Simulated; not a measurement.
Crystal: SiNi3.

```
Ni Si
1.0
     3.54200    0.00000    0.00000
     0.00000    3.54200    0.00000
     0.00000    0.00000    3.54200
Ni Si
3 1
Direct
  0.50000 0.50000 0.00000
  0.50000 0.00000 0.50000
  0.00000 0.50000 0.50000
  0.00000 0.00000 0.00000
```

Base run:

```yaml
Program: an electronic-structure code
Functional: LDA
Potentials_or_basis: all-electron LAPW, scalar-relativistic
Cutoff: 283 eV (chosen from the basis error)
Basis_error_allowed: 0.002 eV/atom
k_mesh: 8 × 8 × 8
Occupations: fermi-dirac, width 0.05 eV
Spin: collinear spin, ferromagnetic start
Starting_moments: "[1.0, 1.0, 1.0, 0.0] μB"
```

Its results: pressure -20.2 GPa; net moment 0.00 μB per cell.

Question: After a change of settings the same cell gave: pressure -14.1 GPa; net moment 0.00 μB per cell. Which change was it?
A. functional from LDA to r2SCAN
B. functional from LDA to PBE
C. functional from LDA to PBEsol

Answer: C.

PBEsol binds less tightly than LDA, so the same cell stands under more pressure.

Caveats: the starting moments weren't kept.

Wall times with 4 atoms in the input: LDA band structure, 16 s; PBE band structure, 16 s; PBEsol band structure, 18 s; r2SCAN band structure, 27 s. They ran on 4 threads of Intel Xeon Platinum 8488C (Sapphire Rapids). Each time covers all that its run computed. The hosts were shared with other jobs. The program was a development build.
